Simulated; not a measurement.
The following input was run with an electronic-structure code.

```yaml
crystal:
  lattice:
    - [-0.026598, 3.480279, 3.28581]
    - [3.362898, -0.011781, 3.270993]
    - [3.397482, 3.500046, -0.046365]
  atoms:
    - { symbol: Ca, position: [-0.0481151515, -0.0127, 0.0569909091] }
    - { symbol: Se, position: [0.7981151515, 0.7627, 0.6930090909] }
basis:
  ecutwfc: 420
kpoints:
  mp_grid: { grid: [6, 6, 6] }
hamiltonian:
  xc: pbesol
scf:
  occupations: { method: gaussian, width: 0.02 }
output:
  forces: true
  stress: true
  eigenvalues: true
```

Run as
```bash
dft run input.yaml --threads 1 --pin off --max-ram 1331MiB --backend cpu --events-out ev --progress --plain --runs-dir out
```

Computed with an electronic-structure code, DFT PBEsol, scalar-relativistic, plane waves, PAW.

From the run's log, abridged:

```
Pseudopotentials: kind: paw
Pseudopotential: Ca, paw, valence charge 10, recommended cutoff 420 eV (normal)
Pseudopotential: Se, paw, valence charge 16, recommended cutoff 420 eV (normal)
Functional definition: PBEsol
Crystal: 2 atoms, lattice volume = 78.330 Å³
Basis set: ecut = 420 eV, 1509 PW (Γ), exchange–correlation on 64×64×72 points (8 copies of the dense FFT grid, shifted against one another)
Bands: 17, of which v1, the nominal top of the filled ones, is band 13 counted from 1 (12 counted from 0)
Symmetry: 1 space group operations
Space group: P1 (ITA 1), of the structure as read, at distance tolerance 4.3e-5 Å
k-points: 112 of 216 (time reversal used)
Initial density: superposition of atomic densities (neutral atoms: chi_scale 0, normalization atom), corrected by the library's trained network
Initial wavefunctions: pseudopotential atomic-orbital guess
Functional: x = pbesol(κ = 0.804, μ = 0.12345679), c = pbesol(β = 0.046)
SCF iter   1: F=—  HF=-7220.886370 eV  |F-HF|=—  |Δ(HF+E_count)|=         —  Δρ=2.11e-3  dr2=5.41e-3  ethr=1.77e-3  ⟨swp⟩=7.2  Hψ=11917  notcnv=0
SCF iter   2: F=—  HF=-7220.885196 eV  |F-HF|=—  |Δ(HF+E_count)|=   1.17e-3  Δρ=7.52e-4  dr2=3.78e-4  ethr=2.08e-5  ⟨swp⟩=3.0  Hψ=4667  notcnv=0
SCF iter   3: F=—  HF=-7220.885328 eV  |F-HF|=—  |Δ(HF+E_count)|=   1.32e-4  Δρ=3.03e-4  dr2=5.26e-5  ethr=1.45e-6  ⟨swp⟩=2.0  Hψ=2240  notcnv=0
SCF iter   4: F=—  HF=-7220.885364 eV  |F-HF|=—  |Δ(HF+E_count)|=   3.60e-5  Δρ=6.56e-5  dr2=3.79e-6  ethr=2.02e-7  ⟨swp⟩=2.0  Hψ=2275  notcnv=0
SCF iter   5: F=-7220.885365 eV  HF=-7220.885365 eV  |F-HF|=8.59e-8  |Δ(HF+E_count)|=   1.27e-6  Δρ=1.07e-5  dr2=8.45e-8  ethr=1.46e-8  ⟨swp⟩=2.0  Hψ=2563  notcnv=0
SCF iter   6: F=-7220.885365 eV  HF=-7220.885365 eV  |F-HF|=3.08e-9  |Δ(HF+E_count)|=   1.07e-7  Δρ=3.17e-6  dr2=6.97e-9  ethr=3.25e-10  ⟨swp⟩=3.0  Hψ=6643  notcnv=0
SCF 1 converged in 6 iterations: F = -7220.885365 eV  dr2 = 6.97e-9
SCF converged after 6 iterations
Free energy (F): -7220.885365 eV
Harris-Foulkes:  -7220.885365 eV  (|F-HF|=3.08e-9)
Internal energy: -7220.885365 eV  (E = F + TS)
E sigma→0 (E₀):  -7220.885365 eV
Fermi energy:    3.776524 eV
--- Per-component energies (eV) ---
  E_band       = -612.643302
  E_kinetic    = 396.230066
  E_local      = -3949.985854  (includes V_loc(G=0)·N_el)
  E_nonlocal   = -528.983800
  E_hartree    = 1792.124639
  E_xc         = -239.016491
  E_vxc        = -268.170998  (∫ρ·V_xc dr)
  E_paw        = -2704.076800  (= ΣΔE_a)
  E_vpaw       = 154.020090  (= ΣTr[D̂ρ^β])
  E_aug_tail   = -0.000598  (compensation charges beyond the density's cutoff)
  E_ewald      = -1988.303772
  E_core_change = 1.127245  (= ΣΔE_core)
  E_smearing   =  0.000000  (= −TS)
--- Forces (eV/Å), atoms counted from 1 ---
  atom   1  Ca    -1.12633054    -1.14959127     1.21951555
  atom   2  Se     1.12638892     1.14966047    -1.21955330
--- Stress (GPa, compression-positive) ---
       -1.477208       3.147805      -1.624480
        3.147805      -0.546092      -2.334870
       -1.624480      -2.334871      -2.141949
  P = ⅓ Tr σ = -1.3884 GPa (-13.884 kbar)
--- Band table (eV; the first three rows and the last of 112) ---
  k-point 0: bands = ["-42.5998", "-42.5972", "-42.5948", "-42.5924", "-42.5914", "-36.9804", "-18.1045", "-18.0715", "-18.0607", "-7.9888", "2.0022", "2.2413", "2.5390", "4.9270", "7.2212", "7.5500", "8.2358"]
  k-point 1: bands = ["-42.5998", "-42.5972", "-42.5948", "-42.5924", "-42.5914", "-36.9801", "-18.1068", "-18.0774", "-18.0651", "-7.9209", "1.6656", "2.3331", "2.5218", "5.5240", "7.0857", "7.3584", "8.2655"]
  k-point 2: bands = ["-42.5998", "-42.5972", "-42.5948", "-42.5924", "-42.5914", "-36.9795", "-18.1145", "-18.0906", "-18.0690", "-7.7821", "1.2054", "2.4807", "2.5284", "6.2427", "7.1366", "7.1966", "7.6188"]
  k-point 111: bands = ["-42.5998", "-42.5972", "-42.5948", "-42.5924", "-42.5914", "-36.9793", "-18.1077", "-18.0926", "-18.0761", "-7.7528", "1.0956", "2.1947", "2.3307", "6.7781", "7.2614", "7.4633", "7.9072"]
```

The run converged.

The PBEsol single point behind this (2 atoms in its input) took 24 s (wall time) on one thread (processor not recorded). The program was a development build.
